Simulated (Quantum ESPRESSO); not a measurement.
# GaAs under changes of volume

One of the cells (19.890 Å³/atom); the others are scaled copies at fixed shape and fractional positions:

```
As Ga
1.0
     2.67506    0.00000    0.00000
     0.00000    5.26948    0.00000
     0.00000    0.00000    2.82210
As Ga
1 1
Direct
  0.00000 0.00000 0.00061
  0.00000 0.50000 0.64939
```

Measurements of this composition are mostly on another form, of space group No. 216.

| Item | Value |
| --- | --- |
| Program | Quantum ESPRESSO 7.5 |
| Functional | PBE |
| Potentials or basis | SSSP 1.3 efficiency PBE |
| Cutoff | 952 eV |
| Density cutoff | 7619 eV |
| k mesh | 10 × 5 × 9 |
| Occupations | fermi-dirac, width 0.05 eV |
| Spin | no spin polarisation |

```tsv
volume (Å³/atom)	energy over the lowest point (meV/atom)	pressure (GPa)	largest force (eV/Å)
18.697	15.92	4.3	0.034
19.095	6.91	2.7	0.044
19.493	?	?	?
19.890	0.00	-0.1	0.061
20.288	1.37	-1.3	0.068
20.686	5.54	-2.3	0.074
21.084	12.22	-3.3	0.080
```

Q: What does the run at 19.493 Å³/atom give?

A: Energy over the lowest point 1.73 meV/atom; pressure 1.2 GPa; largest force 0.053 eV/Å.

Worked out: A Birch-Murnaghan fit of order 3 (a polynomial in V^(-2/3)) to the other rows has its minimum at 19.91 Å³/atom with B0 = V·E''(V) = 62 GPa and B' = 4.3 at fixed shape and positions, which overstates the stiffness. It gives 1.73 meV/atom at 19.493 Å³/atom, against the run's 1.73, and -dE/dV = 1.4 GPa, against 1.2.

Energies are extrapolated to zero smearing.

Timing: 7 timed runs behind this (PBE single point; inputs of 2 atoms) took 51 to 94 s of wall time each (median 64 s), on one thread of AMD EPYC 9R14 (Zen 4). Launch command: `OMP_NUM_THREADS=1 pw.x -in pw.in > pw.out`. The hosts were shared with other jobs.
